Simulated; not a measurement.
**ZrGeS: straining the crystal, biaxial strain in the a-b plane**

An exercise on one series of results from a longer session: the logs are not shown, and one member is left open.

Program: an electronic-structure code. Level of theory: DFT PBEsol, scalar-relativistic, plane waves, PAW. These are calculated values, not measurements.

2 further runs of the same task are left out: 2 set aside as unsound or not needed.

### The structure to begin with

Symmetry: P4/nmm, No. 129, tetragonal system. The conventional cell has a = 3.600 Å, b = 3.600 Å, c = 7.996 Å, α = 90.00°, β = 90.00°, γ = 90.00°. Zr (site symmetry 4mm) has 5 S at 2.68 to 2.75 Å and 4 Ge at 2.85 Å as nearest neighbours. Ge (site symmetry -4m2) has 4 Ge at 2.55 Å and 4 Zr at 2.85 Å as nearest neighbours. S (site symmetry 4mm) has 5 Zr at 2.68 to 2.75 Å as nearest neighbours.

Structure file:

```
CELL_PARAMETERS angstrom
3.60008 0.00000 0.00000
0.00000 3.60008 0.00000
0.00000 0.00000 7.99582
ATOMIC_POSITIONS crystal
Zr 0.00000 0.50000 0.27654
Zr 0.50000 0.00000 0.72346
Ge 0.00000 0.00000 0.00000
Ge 0.50000 0.50000 0.00000
S 0.00000 0.50000 0.62014
S 0.50000 0.00000 0.37986
```

It is the result of an earlier relaxation at this level (volume 17.27 Å³/atom; gap on the mesh: none (metal)).

The first run:

Contents of input.yaml:

```yaml
crystal:
  lattice:
    - [3.6000768757, 0.0, 0.0]
    - [0.0, 3.6000768757, 0.0]
    - [0.0, 0.0, 7.9958191591]
  atoms:
    - { symbol: Zr, position: [0.0, 0.5, 0.2765405934] }
    - { symbol: Zr, position: [0.5, 0.0, 0.7234594066] }
    - { symbol: Ge, position: [0.0, 0.0, 0.0] }
    - { symbol: Ge, position: [0.5, 0.5, 0.0] }
    - { symbol: S, position: [0.0, 0.5, 0.6201431986] }
    - { symbol: S, position: [0.5, 0.0, 0.3798568014] }
basis:
  ecutwfc: 420
kpoints:
  mp_grid: { grid: [10, 10, 6] }
hamiltonian:
  xc: pbesol
scf:
  occupations: { method: gaussian, width: 0.1 }
output:
  forces: true
  stress: true
  eigenvalues: true
```

Command:

```console
$ dft run input.yaml --threads 1 --pin off --max-ram 2560MiB --backend cpu --events-out ev --progress --plain --runs-dir out
```

Among the steps run: Zero strain; At -1.0 %; Strain +1.0 %; At -2.0 %; The cell strained by +2.0 %; At -3.0 %; Strain +3.0 %.

One of the session's tables, all rows but one given; the rest of the session is left out.

It belongs to the step «Energy and stress against strain (a metal throughout)». Lengths are those of the vectors of the cell that was run; stresses in GPa:

| strain (%) | ΔE (meV/atom) | a (Å) | b (Å) | c (Å) |
| --- | --- | --- | --- | --- |
| -3.0 | 29.2 | 3.492 | 3.492 | 8.163 |
| -2.0 | 12.6 | 3.528 | 3.528 | 8.100 |
| -1.0 | 3.0 | 3.564 | 3.564 | 8.046 |
| +0.0 | 0.0 | 3.600 | 3.600 | 7.996 |
| +1.0 | ? | ? | ? | ? |
| +2.0 | 11.8 | 3.672 | 3.672 | 7.910 |
| +3.0 | 25.7 | 3.708 | 3.708 | 7.869 |

Estimate the missing values for strain (%) = +1.0.

Worked estimate for «ΔE (meV/atom)». A straight line through the neighbours (0.0, 0.0) and (2.0, 11.8) gives 0.0 + (11.8 − 0.0) × (1.0 − 0.0) / (2.0 − 0.0) = 5.9; a parabola fitted to 4 rows on both sides gives 3.1.

As computed: ΔE (meV/atom): 3.1; a (Å): 3.636; b (Å): 3.636; c (Å): 7.952. In «ΔE (meV/atom)» the line misses by +2.8 and the parabola by 0.0.

ΔE is over the unstrained cell. Stress in GPa, positive in compression, on the Cartesian axes of the input. 

Wall-clock times with 6 atoms in the input, where recorded: PBEsol single point, 21 s; PBEsol cell relaxation (6 runs), 84 s to 1.8 min each. They ran on one thread of Arm Neoverse V2. This isn't a like-for-like benchmark. The hosts were shared with other jobs. The program was a development build.
